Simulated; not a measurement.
Relaxing HBr

The calculation used DFT PBE, scalar-relativistic, plane waves, PAW. Cutoff 420 eV, Γ-centred k mesh, Gaussian smearing, no spin polarisation in the final step.

The start is a database structure of HBr, space group Fm-3m (No. 225).

```
CELL_PARAMETERS angstrom
0.00000 2.88000 2.88000
2.88000 0.00000 2.88000
2.88000 2.88000 0.00000
ATOMIC_POSITIONS crystal
H 0.00000 0.00000 0.00000
Br 0.50000 0.50000 0.50000
```

Steps on the 6×6×6 mesh (2 atoms). 6 of 6 steps are shown, and the free energy counts from the last. Trial steps that were taken back and renewals of the plane-wave basis can be among the rows.

```csv
step,ΔF (meV/atom),V (Å³/atom),P (GPa)
1,318.2,23.89,-7.00
2,171.4,20.56,-6.90
3,53.8,17.56,-5.17
4,-0.6,14.87,-0.55
5,-1.0,14.65,0.03
6,0.0,14.65,-0.01
```

A final relaxation ran on a 20×20×20 mesh. The relaxed crystal, Fm-3m (No. 225):

```
H Br
1.0
     0.00000    2.43825    2.43825
     2.43825    0.00000    2.43825
     2.43825    2.43825    0.00000
H Br
1 1
Direct
  0.00000 0.00000 0.00000
  0.50000 0.50000 0.50000
```

* Volume per atom: 14.50 Å³
* Density: 4.63 g/cm³
* Energy over the elements: 0.88 eV/atom
* Gap on the 20×20×20 mesh: 0 eV (a metal)

Formation energies are uncorrected and refer to the elements' standard structures at the same level (H₂ as a molecule).

The final run used a 20×20×20 mesh on its 2-atom cell and 0.10 eV smearing. The k mesh leaves about 4 meV/atom of noise in metals.

Symmetry constrained the relaxation, so the result can be a saddle point.

Cost: 3 runs of about 0.37 core-minutes in all, on Intel Xeon Platinum 8375C (Ice Lake) (shared hosts).